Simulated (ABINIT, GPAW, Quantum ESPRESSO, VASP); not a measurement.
**PPt: programs and potentials compared**

```
CELL_PARAMETERS angstrom
3.74303 0.00000 0.00000
-1.87151 3.24156 0.00000
0.00000 0.00000 6.35374
ATOMIC_POSITIONS crystal
Pt 0.32583 0.65819 0.37535
Pt 0.66765 0.33361 0.86749
P 0.32140 0.66974 0.99677
P 0.67024 0.34018 0.50364
```

The cell comes from a database or a generator and needn't be the stable form of this composition.

Atoms were shifted at random by some hundredths of an Å from the given cell, which wasn't relaxed again for these runs.

Alike in all runs: task single point; functional PBE; k mesh 8 × 8 × 4; occupations fermi-dirac, width 0.05 eV; no spin polarisation; no spin-orbit coupling. A missing gap at this level doesn't show that the real crystal is a metal. Pressure is positive in compression and, in plane waves, holds the error of the finite cutoff.

```tsv
program and potentials	plane-wave cutoff (eV)	notes	band gap (eV)	pressure (GPa)	largest force (eV/Å)	energy over the undisturbed cell (meV/atom)
ABINIT, JTH PAW PBE v2.0	544	7.5 valence electrons an atom on average	no gap	1.29	0.866	13.60
VASP, PBE PAW files P, Pt, 520 eV	520	7.5 valence electrons an atom on average	no gap	0.42	0.805	-
GPAW, GPAW PAW data sets (gpaw-data 1.2.1)	600	10.5 valence electrons an atom on average	no gap	1.35	0.829	-
Quantum ESPRESSO, SSSP 1.3 efficiency PBE	748	10.5 valence electrons an atom on average	?	?	?	?
```

Q: Estimate from the other rows what the run with Quantum ESPRESSO, SSSP 1.3 efficiency PBE gave.

A: No band gap; pressure 0.53 GPa; largest force 0.807 eV/Å; energy over the undisturbed cell 12.69 meV/atom. The other rows, which needn't bracket it: pressure 0.42 to 1.35; largest force 0.805 to 0.866; energy over the undisturbed cell 13.60.

Wall time with 4 atoms in the input: PBE single point in Quantum ESPRESSO, 5.1 min on one thread. The hosts were shared with other jobs. The version of Quantum ESPRESSO was 7.5.
